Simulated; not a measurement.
## AlP: the gap under strain, fitted and tested

Plane-wave DFT, PBE, scalar-relativistic PAW potentials, cutoff 420 eV, no spin-orbit coupling; no spin polarisation. AlP in space group P6_3mc, the wurtzite form, not the usual zinc blende. Uniaxial strain along a; b, c and atoms relaxed (conventional cell); Kohn–Sham gaps sought over the whole zone.

| strain (%) | space group | gap (eV) |
| --- | --- | --- |
| -4.5 | Cmc2_1 | 1.550 |
| -3.0 | Cmc2_1 | 1.699 |
| -1.5 | Cmc2_1 | 1.836 |
| +0.0 | P6_3mc | 1.962 |
| +1.5 | Cmc2_1 | 1.758 |
| +3.0 | Cmc2_1 | ? |
| +4.5 | Cmc2_1 | 1.382 |

Q: Fit the given gaps and predict the missing one.

A: Next to zero the slopes are +84 meV per % on the compressed side and -136 on the stretched side. The slope drops at zero, where the strain lowers the symmetry and can split a degenerate edge, with another member setting the gap on each side, so only the side of the missing row is fitted, by a line: E_g = 1.957 -0.1284 ε eV (ε in %; scatter 5 meV). At +3.0 % this gives 1.572 eV; the run gave 1.564 eV, 8 meV away. The fit holds.

Cost: about 7.2 core-minutes for the runs cited, on Arm Neoverse V1 (shared hosts).